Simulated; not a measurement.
# CuAu₃ under strains and displacements

The calculation used an electronic-structure code, DFT PBE, scalar-relativistic, plane waves, PAW.

Settings: cutoff 420 eV, Γ-centred mesh 10×10×10 on the computed 4-atom cell, Gaussian smearing of 0.10 eV; no spin polarisation.

Reference cell:

```yaml
crystal:
  lattice:
    - [3.98000, 0.00000, 0.00000]
    - [0.00000, 3.98000, 0.00000]
    - [0.00000, 0.00000, 3.98000]
  atoms:
    - { symbol: Cu, position: [0.00000, 0.00000, 0.00000] }
    - { symbol: Au, position: [0.00000, 0.50000, 0.50000] }
    - { symbol: Au, position: [0.50000, 0.00000, 0.50000] }
    - { symbol: Au, position: [0.50000, 0.50000, 0.00000] }
```

Each variant moves atoms of this cell by the vectors given, if any (Å), and then applies a symmetric strain (tensor components, Cartesian axes). The reference cell isn't relaxed at this level. Energies are per atom at zero smearing, counted from the lowest variant. Pressure is positive in compression.

1. strain (xx yy zz yz xz xy, %) 3.69 3.69 3.69 0.00 0.00 0.00
2. no strain; moves: Au4 (0.000, 0.000, 0.375)
3. strain (xx yy zz yz xz xy, %) -0.18 -0.18 -0.18 0.00 0.00 0.00

```csv
variant,ΔE (meV/atom),P (GPa),largest force (eV/Å),space group
1,0.0,-6.85,0.00,Pm-3m
2,221.2,17.46,5.03,P4mm
3,2.0,9.08,0.00,Pm-3m
```

Spin–orbit coupling is left out, which can shift energies with elements as heavy as these.

Timing: 3 timed runs behind this (PBE single point; inputs of 4 atoms) took 8.9 to 40 s of wall time each, on one thread (processor not recorded). Launch command: `dft run input.yaml --threads 1 --pin off --max-ram 1331MiB --backend cpu --events-out ev --progress --plain --runs-dir out`. The program was a development build.
